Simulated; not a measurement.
Input for the program (plane-wave DFT, PAW):

```yaml
crystal:
  lattice:
    - [10.0, 0.0, 0.0]
    - [0.0, 9.3, 0.0]
    - [0.0, 0.0, 4.0304594108]
  atoms:
    - { symbol: Ni, position: [0.4496192574, 0.5, 0.0], spin: 1.5 }
    - { symbol: Ni, position: [0.5503807426, 0.5, 0.5], spin: 1.5 }
basis:
  ecutwfc: 420
kpoints:
  mp_grid: { grid: [1, 1, 16] }
hamiltonian:
  xc: pbe
scf:
  occupations: { method: gaussian, width: 0.05 }
output:
  forces: true
  stress: true
  eigenvalues: true
  populations: true
  write_density: true
  write_potential: true
  elf: true
  volumetric_format: npy
magnetization:
  spin_polarized: true
relax:
  adjacent_minimum: "off"
  f_tol: 0.01
  max_steps: 45
  cell: { fix: [a, b, alpha, beta, gamma], stress_tol: 0.03 }
```

Command:
```bash
dft run input.yaml --threads 2 --pin off --max-ram 5120MiB --backend cpu --events-out ev --progress --plain --runs-dir out
```

These are results of DFT PBE, scalar-relativistic, plane waves, PAW, not measurements.

Part of what the program printed, abridged:

```
Pseudopotentials: kind: paw
Pseudopotential: Ni, paw, valence charge 18, recommended cutoff 420 eV (normal)
Functional definition: PBE
Crystal: 2 atoms, lattice volume = 374.833 Å³
Basis set: ecut = 420 eV, 7327 PW (Γ), exchange–correlation on 144×128×54 points (8 copies of the dense FFT grid, shifted against one another)
Bands: 24, of which v1, the nominal top of the filled ones, is band 18 counted from 1 (17 counted from 0)
Symmetry: 8 space group operations
Space group: Pmma (ITA 51), of the structure as read, at distance tolerance 7.2e-5 Å
Magnetic group: BNS 51.289 (UNI 387), of the structure as read, at distance tolerance 7.2e-5 Å
k-points: 9 of 16
Initial density: superposition of atomic densities (neutral atoms: chi_scale 0, normalization atom)
Starting moments: Σ|m| = 3 μB on 2 of 2 sites
Initial wavefunctions: pseudopotential atomic-orbital guess
Functional: x = pbe(κ = 0.804, μ = 0.21951497), c = pbe(β = 0.06672455)
SCF iter   1: F=—  HF=-11672.092174 eV  |F-HF|=—  |Δ(HF+E_count)|=         —  Δρ=2.14e-2 (↑1.18e-2 ↓2.14e-2) dr2=4.05e0  dr2_m=1.08e-1  M=2.375 μB ∫|m|=2.549 μB  β_m=0.30  ethr=3.10e-3  ⟨swp⟩=7.7  Hψ=2317  notcnv=0
Mixer restart at iter 1: flushing history
spin=Collinear: LDOS preconditioning applied to the charge; magnetization (m = ρ↑ − ρ↓) channel mixes plain (no charge-response kernel on spin).
SCF iter   2: F=—  HF=-11672.735718 eV  |F-HF|=—  |Δ(HF+E_count)|=   6.44e-1  Δρ=1.14e-2 (↑4.42e-3 ↓1.14e-2) dr2=1.14e0  dr2_m=5.63e-2  M=2.375 μB ∫|m|=2.582 μB  β_m=0.47  ethr=3.10e-3  ⟨swp⟩=3.0  Hψ=883  notcnv=0  defer=19
SCF iter   3: F=—  HF=-11673.819595 eV  |F-HF|=—  |Δ(HF+E_count)|=    1.08e0  Δρ=8.54e-3 (↑2.19e-3 ↓8.54e-3) dr2=1.83e-1  dr2_m=7.51e-2  M=2.125 μB ∫|m|=2.427 μB  β_m=0.58  ethr=3.10e-3  ⟨swp⟩=3.0  Hψ=788  notcnv=0  defer=19
SCF iter   4: F=—  HF=-11674.210657 eV  |F-HF|=—  |Δ(HF+E_count)|=         —  Δρ=3.24e-3 (↑2.63e-3 ↓3.24e-3) dr2=6.39e-3  dr2_m=2.56e-2  M=2.125 μB ∫|m|=2.387 μB  β_m=0.58  ethr=5.08e-4  ⟨swp⟩=2.7  Hψ=810  notcnv=0  defer=23
SCF iter   5: F=—  HF=-11674.253759 eV  |F-HF|=—  |Δ(HF+E_count)|=   4.31e-2  Δρ=3.05e-3 (↑1.54e-3 ↓3.05e-3) dr2=5.09e-3  dr2_m=1.65e-2  M=2.081 μB ∫|m|=2.347 μB  β_m=0.38  ethr=1.77e-5  ⟨swp⟩=2.1  Hψ=756  notcnv=0  defer=24
SCF iter   6: F=—  HF=-11674.276260 eV  |F-HF|=—  |Δ(HF+E_count)|=   2.25e-2  Δρ=1.98e-3 (↑1.35e-3 ↓1.98e-3) dr2=1.68e-3  dr2_m=8.12e-3  M=1.999 μB ∫|m|=2.293 μB  β_m=0.31  ethr=1.41e-5  ⟨swp⟩=2.0  Hψ=711  notcnv=0  defer=24
SCF iter   7: F=—  HF=-11674.287107 eV  |F-HF|=—  |Δ(HF+E_count)|=   1.08e-2  Δρ=7.43e-4 (↑5.42e-4 ↓7.43e-4) dr2=4.43e-4  dr2_m=1.30e-3  M=1.905 μB ∫|m|=2.239 μB  β_m=0.64  ethr=4.67e-6  ⟨swp⟩=2.2  Hψ=831  notcnv=0  defer=24
SCF iter   8: F=—  HF=-11674.287049 eV  |F-HF|=—  |Δ(HF+E_count)|=   5.85e-5  Δρ=3.43e-4 (↑1.39e-4 ↓3.43e-4) dr2=1.12e-4  dr2_m=1.49e-4  M=1.886 μB ∫|m|=2.231 μB  β_m=0.71  ethr=1.23e-6  ⟨swp⟩=2.1  Hψ=694  notcnv=0  defer=24
SCF iter   9: F=—  HF=-11674.287425 eV  |F-HF|=—  |Δ(HF+E_count)|=   3.76e-4  Δρ=2.32e-4 (↑9.64e-5 ↓2.32e-4) dr2=3.95e-5  dr2_m=7.95e-5  M=1.893 μB ∫|m|=2.235 μB  β_m=0.85  ethr=3.10e-7  ⟨swp⟩=2.2  Hψ=707  notcnv=0  defer=24
SCF iter  10: F=—  HF=-11674.287435 eV  |F-HF|=—  |Δ(HF+E_count)|=   1.05e-5  Δρ=1.22e-4 (↑5.07e-5 ↓1.22e-4) dr2=8.05e-6  dr2_m=2.07e-5  M=1.892 μB ∫|m|=2.235 μB  β_m=0.93  ethr=1.10e-7  ⟨swp⟩=2.0  Hψ=598  notcnv=0  defer=24
SCF iter  11: F=—  HF=-11674.287444 eV  |F-HF|=—  |Δ(HF+E_count)|=   9.01e-6  Δρ=4.87e-5 (↑1.81e-5 ↓4.87e-5) dr2=2.28e-6  dr2_m=3.48e-6  M=1.891 μB ∫|m|=2.235 μB  β_m=0.96  ethr=2.23e-8  ⟨swp⟩=2.0  Hψ=638  notcnv=0  defer=24
SCF iter  12: F=—  HF=-11674.287445 eV  |F-HF|=—  |Δ(HF+E_count)|=   7.36e-7  Δρ=4.08e-5 (↑2.06e-5 ↓4.08e-5) dr2=1.63e-6  dr2_m=3.06e-6  M=1.891 μB ∫|m|=2.236 μB  β_m=0.98  ethr=6.32e-9  ⟨swp⟩=1.5  Hψ=443  notcnv=0  defer=24
SCF iter  13: F=—  HF=-11674.287447 eV  |F-HF|=—  |Δ(HF+E_count)|=   1.50e-6  Δρ=1.01e-5 (↑4.99e-6 ↓1.01e-5) dr2=9.44e-8  dr2_m=1.78e-7  M=1.892 μB ∫|m|=2.236 μB  β_m=0.99  ethr=4.52e-9  ⟨swp⟩=2.0  Hψ=607  notcnv=0  defer=24
SCF iter  14: F=—  HF=-11674.287447 eV  |F-HF|=—  |Δ(HF+E_count)|=   4.74e-8  Δρ=2.12e-6 (↑8.90e-7 ↓2.12e-6) dr2=4.19e-9  dr2_m=6.82e-9  M=1.892 μB ∫|m|=2.236 μB  β_m=1.00  ethr=2.62e-10  ⟨swp⟩=2.0  Hψ=606  notcnv=0  defer=24
SCF iter  15: F=-11674.287447 eV  HF=-11674.287447 eV  |F-HF|=5.49e-10  |Δ(HF+E_count)|=   2.82e-9  Δρ=3.34e-7 (↑1.74e-7 ↓3.34e-7) dr2=5.51e-10  dr2_m=2.85e-11  M=1.892 μB ∫|m|=2.236 μB  ethr=1.16e-11  ⟨swp⟩=11.4  Hψ=2805  notcnv=0
SCF 1 converged in 15 iterations: F = -11674.287447 eV  dr2 = 5.51e-10
relax step   1: F+E_penalty+E_count = -11674.28744668 eV  Δ(F+E_penalty+E_count) = +0.000e0 eV  max|allowed force component| = 1.703e-2 eV/Å  Δτ_max = 0.0000 Å  P = -0.524 GPa  Ω = 374.833 Å³  fix = [a, b, alpha, beta, gamma]  reactions: a -0.013, b -0.008 GPa (15 SCF iters, dr2 threshold 1.00e-7 eV, accepted)
Crystal: 2 atoms, lattice volume = 360.439 Å³
Basis set: ecut = 420 eV, 7043 PW (Γ), exchange–correlation on 144×128×54 points (8 copies of the dense FFT grid, shifted against one another)
Initial density: handed on by an earlier stage of this run
Starting moments: Σ|m| = 3 μB on 2 of 2 sites; this step starts from the density that it was given
Initial wavefunctions: those handed on with the density
SCF iter   1: F=—  HF=-11674.390438 eV  |F-HF|=—  |Δ(HF+E_count)|=         —  Δρ=4.12e-3 (↑9.24e-4 ↓4.12e-3) dr2=4.57e-2  dr2_m=1.31e-2  M=1.875 μB ∫|m|=2.187 μB  β_m=0.30  ethr=1.37e-4  ⟨swp⟩=1.6  Hψ=2728  notcnv=0
spin=Collinear: Resta preconditioning applied to the charge; magnetization (m = ρ↑ − ρ↓) channel mixes plain (no charge-response kernel on spin).
SCF iter   2: F=—  HF=-11674.394827 eV  |F-HF|=—  |Δ(HF+E_count)|=   4.39e-3  Δρ=2.44e-3 (↑1.12e-3 ↓2.44e-3) dr2=8.51e-3  dr2_m=6.19e-3  M=1.878 μB ∫|m|=2.195 μB  β_m=0.37  ethr=1.27e-4  ⟨swp⟩=2.3  Hψ=717  notcnv=0
SCF iter   3: F=—  HF=-11674.397056 eV  |F-HF|=—  |Δ(HF+E_count)|=   2.23e-3  Δρ=1.55e-3 (↑3.79e-4 ↓1.55e-3) dr2=5.90e-3  dr2_m=2.31e-3  M=1.876 μB ∫|m|=2.190 μB  β_m=0.50  ethr=2.36e-5  ⟨swp⟩=2.1  Hψ=690  notcnv=0
SCF iter   4: F=—  HF=-11674.398601 eV  |F-HF|=—  |Δ(HF+E_count)|=   1.55e-3  Δρ=1.94e-4 (↑1.65e-4 ↓1.94e-4) dr2=3.14e-4  dr2_m=8.94e-6  M=1.876 μB ∫|m|=2.190 μB  β_m=0.75  ethr=1.64e-5  ⟨swp⟩=2.6  Hψ=778  notcnv=0
SCF iter   5: F=—  HF=-11674.398799 eV  |F-HF|=—  |Δ(HF+E_count)|=   1.98e-4  Δρ=2.63e-5 (↑2.27e-5 ↓2.63e-5) dr2=1.47e-5  dr2_m=1.33e-7  M=1.876 μB ∫|m|=2.189 μB  β_m=0.87  ethr=8.73e-7  ⟨swp⟩=2.0  Hψ=686  notcnv=0
SCF iter   6: F=—  HF=-11674.398767 eV  |F-HF|=—  |Δ(HF+E_count)|=   3.17e-5  Δρ=1.03e-5 (↑5.32e-6 ↓1.03e-5) dr2=9.32e-7  dr2_m=8.16e-8  M=1.876 μB ∫|m|=2.190 μB  β_m=0.94  ethr=4.09e-8  ⟨swp⟩=2.2  Hψ=727  notcnv=0
SCF iter   7: F=—  HF=-11674.398761 eV  |F-HF|=—  |Δ(HF+E_count)|=   5.98e-6  Δρ=6.26e-6 (↑6.26e-6 ↓5.87e-6) dr2=3.58e-7  dr2_m=5.97e-10  M=1.876 μB ∫|m|=2.189 μB  β_m=0.94  ethr=2.59e-9  ⟨swp⟩=2.0  Hψ=782  notcnv=0
SCF iter   8: F=-11674.398760 eV  HF=-11674.398760 eV  |F-HF|=6.06e-8  |Δ(HF+E_count)|=   1.12e-6  Δρ=8.96e-7 (↑8.96e-7 ↓8.89e-7) dr2=6.26e-9  dr2_m=4.20e-10  M=1.876 μB ∫|m|=2.190 μB  ethr=5.56e-10  ⟨swp⟩=8.0  Hψ=2974  notcnv=0
SCF 2 converged in 8 iterations: F = -11674.398760 eV  dr2 = 6.26e-9
   ...
SCF 12 converged in 11 iterations: F = -11674.523368 eV  dr2 = 1.22e-13
relax step  12: F+E_penalty+E_count = -11674.52336841 eV  Δ(F+E_penalty+E_count) = +1.872e-3 eV  max|allowed force component| = 5.478e-2 eV/Å  Δτ_max = 0.0356 Å  P = -0.013 GPa  Ω = 308.811 Å³  energy of the carried Pulay correction = +2.010e-3 eV  fix = [a, b, alpha, beta, gamma]  (11 SCF iters, rejected (line search))
Crystal: 2 atoms, lattice volume = 314.611 Å³
Basis set: ecut = 420 eV, 6185 PW (Γ), exchange–correlation on 144×128×54 points (8 copies of the dense FFT grid, shifted against one another)
SCF iter   1: F=—  HF=-11674.524227 eV  |F-HF|=—  |Δ(HF+E_count)|=         —  Δρ=2.23e-3 (↑5.52e-4 ↓2.23e-3) dr2=9.56e-3  dr2_m=3.63e-3  M=1.875 μB ∫|m|=2.101 μB  β_m=0.65  ethr=3.00e-5  ⟨swp⟩=2.7  Hψ=3204  notcnv=0
spin=Collinear: LDOS preconditioning applied to the charge; magnetization (m = ρ↑ − ρ↓) channel mixes plain (no charge-response kernel on spin).
SCF iter   2: F=—  HF=-11674.525458 eV  |F-HF|=—  |Δ(HF+E_count)|=   1.23e-3  Δρ=8.10e-4 (↑7.82e-4 ↓8.10e-4) dr2=2.44e-3  dr2_m=4.60e-4  M=1.875 μB ∫|m|=2.097 μB  β_m=0.46  ethr=2.66e-5  ⟨swp⟩=3.9  Hψ=1086  notcnv=0
SCF iter   3: F=—  HF=-11674.525160 eV  |F-HF|=—  |Δ(HF+E_count)|=   2.98e-4  Δρ=5.46e-4 (↑1.74e-4 ↓5.46e-4) dr2=4.86e-4  dr2_m=2.73e-4  M=1.875 μB ∫|m|=2.101 μB  β_m=0.52  ethr=6.77e-6  ⟨swp⟩=3.9  Hψ=1097  notcnv=0
SCF iter   4: F=—  HF=-11674.525443 eV  |F-HF|=—  |Δ(HF+E_count)|=   2.83e-4  Δρ=2.37e-4 (↑9.20e-5 ↓2.37e-4) dr2=4.27e-5  dr2_m=6.45e-5  M=1.875 μB ∫|m|=2.101 μB  β_m=0.62  ethr=1.35e-6  ⟨swp⟩=2.8  Hψ=921  notcnv=0
SCF iter   5: F=—  HF=-11674.525571 eV  |F-HF|=—  |Δ(HF+E_count)|=   1.28e-4  Δρ=8.22e-5 (↑6.02e-5 ↓8.22e-5) dr2=6.00e-6  dr2_m=9.31e-6  M=1.875 μB ∫|m|=2.102 μB  β_m=0.79  ethr=1.18e-7  ⟨swp⟩=3.2  Hψ=1021  notcnv=0
SCF iter   6: F=—  HF=-11674.525584 eV  |F-HF|=—  |Δ(HF+E_count)|=   1.27e-5  Δρ=2.37e-5 (↑7.01e-6 ↓2.37e-5) dr2=5.15e-7  dr2_m=6.10e-7  M=1.875 μB ∫|m|=2.103 μB  β_m=0.87  ethr=1.67e-8  ⟨swp⟩=3.1  Hψ=1000  notcnv=0
SCF iter   7: F=—  HF=-11674.525584 eV  |F-HF|=—  |Δ(HF+E_count)|=   5.80e-7  Δρ=8.33e-6 (↑7.23e-6 ↓8.33e-6) dr2=4.49e-7  dr2_m=9.24e-9  M=1.875 μB ∫|m|=2.103 μB  β_m=0.69  ethr=1.43e-9  ⟨swp⟩=3.4  Hψ=1002  notcnv=0
SCF iter   8: F=—  HF=-11674.525584 eV  |F-HF|=—  |Δ(HF+E_count)|=   1.02e-7  Δρ=1.72e-6 (↑1.01e-6 ↓1.72e-6) dr2=7.10e-9  dr2_m=2.41e-9  M=1.875 μB ∫|m|=2.103 μB  β_m=0.85  ethr=1.25e-9  ⟨swp⟩=3.0  Hψ=878  notcnv=0
SCF iter   9: F=—  HF=-11674.525584 eV  |F-HF|=—  |Δ(HF+E_count)|=   9.38e-9  Δρ=3.46e-7 (↑3.46e-7 ↓1.85e-7) dr2=1.81e-10  dr2_m=1.49e-10  M=1.875 μB ∫|m|=2.103 μB  β_m=0.89  ethr=1.97e-11  ⟨swp⟩=2.4  Hψ=804  notcnv=0
SCF iter  10: F=—  HF=-11674.525584 eV  |F-HF|=—  |Δ(HF+E_count)|=   8.84e-8  Δρ=4.83e-8 (↑3.48e-8 ↓4.83e-8) dr2=2.43e-12  dr2_m=3.34e-12  M=1.875 μB ∫|m|=2.103 μB  β_m=0.95  ethr=1.00e-12  ⟨swp⟩=3.8  Hψ=992  notcnv=0
SCF iter  11: F=—  HF=-11674.525584 eV  |F-HF|=—  |Δ(HF+E_count)|=  9.35e-10  Δρ=2.93e-8 (↑2.93e-8 ↓1.99e-8) dr2=4.04e-12  dr2_m=1.88e-13  M=1.875 μB ∫|m|=2.103 μB  β_m=0.97  ethr=1.00e-12  ⟨swp⟩=2.1  Hψ=582  notcnv=0
SCF iter  12: F=-11674.525584 eV  HF=-11674.525584 eV  |F-HF|=1.46e-11  |Δ(HF+E_count)|=  6.91e-11  Δρ=6.25e-9 (↑6.25e-9 ↓4.25e-9) dr2=1.09e-13  dr2_m=2.23e-14  M=1.875 μB ∫|m|=2.103 μB  ethr=1.00e-12  ⟨swp⟩=6.3  Hψ=2534  notcnv=0
SCF 13 converged in 12 iterations: F = -11674.525584 eV  dr2 = 1.09e-13
relax step  13: F+E_penalty+E_count = -11674.52558408 eV  Δ(F+E_penalty+E_count) = -3.438e-4 eV  max|allowed force component| = 1.244e-2 eV/Å  Δτ_max = 0.0130 Å  P = -0.006 GPa  Ω = 314.611 Å³  energy of the carried Pulay correction = +1.818e-3 eV  fix = [a, b, alpha, beta, gamma]  reactions: a -0.021, b -0.008 GPa (12 SCF iters, accepted)
Crystal: 2 atoms, lattice volume = 315.756 Å³
Basis set: ecut = 420 eV, 6221 PW (Γ), exchange–correlation on 144×128×54 points (8 copies of the dense FFT grid, shifted against one another)
SCF iter   1: F=—  HF=-11674.525538 eV  |F-HF|=—  |Δ(HF+E_count)|=         —  Δρ=4.11e-4 (↑1.04e-4 ↓4.11e-4) dr2=3.50e-4  dr2_m=1.21e-4  M=1.875 μB ∫|m|=2.105 μB  β_m=0.65  ethr=1.04e-6  ⟨swp⟩=3.1  Hψ=2648  notcnv=0
spin=Collinear: LDOS preconditioning applied to the charge; magnetization (m = ρ↑ − ρ↓) channel mixes plain (no charge-response kernel on spin).
SCF iter   2: F=—  HF=-11674.525643 eV  |F-HF|=—  |Δ(HF+E_count)|=   1.05e-4  Δρ=1.54e-4 (↑1.54e-4 ↓1.53e-4) dr2=9.18e-5  dr2_m=1.60e-5  M=1.875 μB ∫|m|=2.104 μB  β_m=0.46  ethr=9.71e-7  ⟨swp⟩=3.9  Hψ=1059  notcnv=0
SCF iter   3: F=—  HF=-11674.525632 eV  |F-HF|=—  |Δ(HF+E_count)|=   1.16e-5  Δρ=1.01e-4 (↑3.09e-5 ↓1.01e-4) dr2=1.64e-5  dr2_m=9.47e-6  M=1.875 μB ∫|m|=2.105 μB  β_m=0.52  ethr=2.55e-7  ⟨swp⟩=3.9  Hψ=1110  notcnv=0
SCF iter   4: F=—  HF=-11674.525645 eV  |F-HF|=—  |Δ(HF+E_count)|=   1.31e-5  Δρ=4.40e-5 (↑1.94e-5 ↓4.40e-5) dr2=1.34e-6  dr2_m=2.32e-6  M=1.875 μB ∫|m|=2.105 μB  β_m=0.63  ethr=4.56e-8  ⟨swp⟩=2.9  Hψ=995  notcnv=0
SCF iter   5: F=—  HF=-11674.525650 eV  |F-HF|=—  |Δ(HF+E_count)|=   5.31e-6  Δρ=1.60e-5 (↑1.32e-5 ↓1.60e-5) dr2=2.71e-7  dr2_m=3.82e-7  M=1.875 μB ∫|m|=2.105 μB  β_m=0.80  ethr=3.72e-9  ⟨swp⟩=3.1  Hψ=972  notcnv=0
SCF iter   6: F=—  HF=-11674.525650 eV  |F-HF|=—  |Δ(HF+E_count)|=   2.63e-7  Δρ=4.91e-6 (↑1.07e-6 ↓4.91e-6) dr2=3.86e-8  dr2_m=2.04e-8  M=1.875 μB ∫|m|=2.105 μB  β_m=0.84  ethr=7.51e-10  ⟨swp⟩=3.3  Hψ=978  notcnv=0
SCF iter   7: F=—  HF=-11674.525650 eV  |F-HF|=—  |Δ(HF+E_count)|=   2.87e-8  Δρ=1.89e-6 (↑1.84e-6 ↓1.89e-6) dr2=2.63e-8  dr2_m=3.41e-10  M=1.875 μB ∫|m|=2.105 μB  β_m=0.63  ethr=1.07e-10  ⟨swp⟩=2.5  Hψ=724  notcnv=0
SCF iter   8: F=-11674.525650 eV  HF=-11674.525650 eV  |F-HF|=6.37e-10  |Δ(HF+E_count)|=   3.80e-9  Δρ=3.60e-7 (↑3.60e-7 ↓3.49e-7) dr2=5.31e-10  dr2_m=1.11e-10  M=1.875 μB ∫|m|=2.105 μB  ethr=2.69e-11  ⟨swp⟩=8.8  Hψ=3335  notcnv=0
SCF 14 converged in 8 iterations: F = -11674.525650 eV  dr2 = 5.31e-10
relax step  14: F+E_penalty+E_count = -11674.52565018 eV  Δ(F+E_penalty+E_count) = -6.610e-5 eV  max|allowed force component| = 1.529e-3 eV/Å  Δτ_max = 0.0043 Å  P = -0.007 GPa  Ω = 315.756 Å³  energy of the carried Pulay correction = +1.781e-3 eV  fix = [a, b, alpha, beta, gamma]  reactions: a -0.013, b -0.008 GPa (8 SCF iters, dr2 threshold 9.67e-9 eV, accepted)
Basis set: ecut = 420 eV, 6221 PW (Γ), exchange–correlation on 144×128×48 points (8 copies of the dense FFT grid, shifted against one another)
Initial wavefunctions: pseudopotential atomic-orbital guess (no wavefunctions were taken with the density)
SCF iter   1: F=—  HF=-11674.522588 eV  |F-HF|=—  |Δ(HF+E_count)|=         —  Δρ=1.97e-4 (↑1.32e-4 ↓1.97e-4) dr2=1.87e-4  dr2_m=3.89e-6  M=1.875 μB ∫|m|=2.110 μB  β_m=0.65  ethr=1.07e-6  ⟨swp⟩=3.1  Hψ=3234  notcnv=0
spin=Collinear: LDOS preconditioning applied to the charge; magnetization (m = ρ↑ − ρ↓) channel mixes plain (no charge-response kernel on spin).
SCF iter   2: F=—  HF=-11674.522639 eV  |F-HF|=—  |Δ(HF+E_count)|=   5.13e-5  Δρ=1.31e-4 (↑1.31e-4 ↓1.21e-4) dr2=1.49e-4  dr2_m=2.46e-7  M=1.875 μB ∫|m|=2.109 μB  β_m=0.55  ethr=5.21e-7  ⟨swp⟩=2.0  Hψ=696  notcnv=0
SCF iter   3: F=—  HF=-11674.522598 eV  |F-HF|=—  |Δ(HF+E_count)|=   4.18e-5  Δρ=5.88e-5 (↑3.69e-5 ↓5.88e-5) dr2=1.18e-5  dr2_m=9.65e-7  M=1.875 μB ∫|m|=2.108 μB  β_m=0.54  ethr=4.13e-7  ⟨swp⟩=2.0  Hψ=566  notcnv=0
SCF iter   4: F=—  HF=-11674.522656 eV  |F-HF|=—  |Δ(HF+E_count)|=   5.85e-5  Δρ=4.95e-5 (↑4.95e-5 ↓3.32e-5) dr2=1.44e-5  dr2_m=3.77e-7  M=1.875 μB ∫|m|=2.108 μB  β_m=0.53  ethr=3.27e-8  ⟨swp⟩=2.0  Hψ=808  notcnv=0
SCF iter   5: F=—  HF=-11674.522668 eV  |F-HF|=—  |Δ(HF+E_count)|=   1.19e-5  Δρ=9.40e-6 (↑5.91e-6 ↓9.40e-6) dr2=1.75e-7  dr2_m=1.02e-7  M=1.875 μB ∫|m|=2.108 μB  β_m=0.61  ethr=3.27e-8  ⟨swp⟩=2.0  Hψ=691  notcnv=0
SCF iter   6: F=—  HF=-11674.522673 eV  |F-HF|=—  |Δ(HF+E_count)|=   5.35e-6  Δρ=3.18e-6 (↑1.67e-6 ↓3.18e-6) dr2=3.15e-8  dr2_m=5.93e-9  M=1.875 μB ∫|m|=2.108 μB  β_m=0.70  ethr=4.85e-10  ⟨swp⟩=2.0  Hψ=695  notcnv=0
SCF iter   7: F=—  HF=-11674.522673 eV  |F-HF|=—  |Δ(HF+E_count)|=   1.58e-8  Δρ=4.90e-7 (↑2.85e-7 ↓4.90e-7) dr2=7.26e-10  dr2_m=1.76e-10  M=1.875 μB ∫|m|=2.108 μB  β_m=0.80  ethr=8.76e-11  ⟨swp⟩=2.1  Hψ=580  notcnv=0
SCF iter   8: F=—  HF=-11674.522673 eV  |F-HF|=—  |Δ(HF+E_count)|=   2.31e-9  Δρ=1.20e-7 (↑5.20e-8 ↓1.20e-7) dr2=2.63e-11  dr2_m=9.56e-12  M=1.875 μB ∫|m|=2.108 μB  β_m=0.90  ethr=2.02e-12  ⟨swp⟩=2.0  Hψ=616  notcnv=0
SCF iter   9: F=-11674.522672 eV  HF=-11674.522672 eV  |F-HF|=5.06e-10  |Δ(HF+E_count)|=   1.17e-6  Δρ=4.35e-8 (↑1.77e-8 ↓4.35e-8) dr2=3.17e-12  dr2_m=1.81e-12  M=1.875 μB ∫|m|=2.108 μB  ethr=1.00e-12  ⟨swp⟩=5.1  Hψ=2427  notcnv=0
SCF 15 converged in 9 iterations: F = -11674.522672 eV  dr2 = 3.17e-12
WARN: The output density's exchange-correlation potential varies sharply where the density is thin. Do not read a vacuum level from v_tot or v_xc, or from such a field of the output density. On a cell that repeats whose density bears no net charge and no dipole along the vacuum's axis use v_es (v_loc + v_h of the components); under efield.dipole_correction with no amplitude use v_es + v_field, which holds any external_charges[].barrier, or the levels of the report's work_function block, which leave it out; under a non-zero efield.amplitude the vacuum is tilted and has no level; on a cell that repeats and bears such a dipole with no correction it is tilted too, and efield.dipole_correction wi ...
SCF converged after 9 iterations
Magnetization: 1.8750 μB (18.9375 up, 17.0625 down)
Absolute magnetization: 2.1082 μB (∫|ρ↑−ρ↓|, with the PAW one-centre terms)
Spin contamination: 0.0273 ħ² per cell (⟨S²⟩ above its minimum at these occupations)
Per-site moments (μB) at R_I (Å): [(0.93765901, 0.88321483), (0.93765901, 0.88321483)]
Free energy (F): -11674.522672 eV
Harris-Foulkes:  -11674.522672 eV  (|F-HF|=5.06e-10)
Internal energy: -11674.514603 eV  (E = F + TS)
E sigma→0 (E₀):  -11674.518638 eV
Entropy (-TS):   -0.008069 eV (-4.035 meV/atom)
Fermi energy:    -2.324292 eV
--- Per-component energies (eV) ---
  E_band       = -1288.997028
  E_kinetic    = 563.263763
  E_local      = -19465.336770  (includes V_loc(G=0)·N_el)
  E_nonlocal   = 1290.443916
  E_hartree    = 8805.159630
  E_xc         = -162.282990
  E_vxc        = -208.458070  (∫ρ·V_xc dr)
  E_paw        = -3275.200493  (= ΣΔE_a)
  E_vpaw       = -1079.229942  (= ΣTr[D̂ρ^β])
  E_aug_tail   = 0.001052  (compensation charges beyond the density's cutoff)
  E_ewald      = 569.437291
  E_smearing   = -0.008069  (= −TS)
--- Forces (eV/Å), atoms counted from 1 ---
  atom   1  Ni     0.00172343     0.00000000     0.00000000
  atom   2  Ni    -0.00172343     0.00000000     0.00000000
--- Stress (GPa, compression-positive) ---
       -0.012142       0.000000       0.000000
        0.000000      -0.008484       0.000000
        0.000000       0.000000      -0.000440
  P = ⅓ Tr σ = -0.0070 GPa (-0.070 kbar)
--- Band table (eV; the first three rows and the last of 18) ---
  k-point 0 ↑: bands = ["-105.7913", "-105.7217", "-66.7870", "-66.4843", "-66.2391", "-66.0777", "-65.7362", "-65.6801", "-6.4120", "-5.7073", "-5.6872", "-4.8528", "-4.2570", "-4.1329", "-3.7284", "-3.5281", "-3.4567", "-3.3976", "-3.1588", "-1.8624", "-0.6254", "0.6781", "1.8247", "2.5529"]
  k-point 1 ↑: bands = ["-105.7906", "-105.7224", "-66.7852", "-66.4902", "-66.2346", "-66.0782", "-65.7356", "-65.6806", "-6.3613", "-5.7895", "-5.5707", "-4.8649", "-4.2851", "-4.1278", "-3.7123", "-3.5394", "-3.5212", "-3.3421", "-3.1630", "-1.8104", "-0.5563", "0.7257", "1.8745", "2.5989"]
  k-point 2 ↑: bands = ["-105.7886", "-105.7243", "-66.7799", "-66.5064", "-66.2226", "-66.0797", "-65.7340", "-65.6822", "-6.2128", "-5.8440", "-5.4149", "-4.8967", "-4.3616", "-4.1177", "-3.6686", "-3.6555", "-3.5028", "-3.2976", "-3.1764", "-1.6538", "-0.3543", "0.8687", "2.0237", "2.7368"]
  k-point 8 ↓: bands = ["-104.6027", "-104.6027", "-65.3766", "-65.3766", "-65.0103", "-65.0103", "-64.7463", "-64.7463", "-4.5134", "-4.5134", "-3.9736", "-3.9736", "-3.6291", "-3.6291", "-2.8904", "-2.8904", "-2.3206", "-2.3206", "-1.5695", "-1.5695", "1.5487", "1.5487", "3.0262", "3.0262"]
--- Relaxed structure (14 steps of the walk, 11 accepted, 1 SCFs on fresh bases) ---
  F+E_penalty+E_count = -11674.52267216 eV   max|allowed force component| = 1.723e-3 eV/Å   (the final SCF, on the basis selected at the relaxed cell)
  cell:  # Å, volume = 315.7561 Å³
    - [10.0, 0.0, 0.0]
    - [0.0, 9.3, 0.0]
    - [0.0, 0.0, 3.39522695]
  atoms:
    - { symbol: Ni, position: [0.43475943, 0.5, 0.0] }
    - { symbol: Ni, position: [0.56524056, 0.5, 0.5] }
--- Löwdin populations: 2 sites ---
  site symbol q [e]    m [muB]
     0     Ni     17.8704     0.9609
     1     Ni     17.8704     0.9609
  spilling = 0.007199 (of n_electrons = 36.000000)
```

The relaxation met its thresholds.

It took 37 s on 2 threads of AMD EPYC 9R45 96-Core Processor (Zen 5) (shared host), peak memory 0.7 GiB.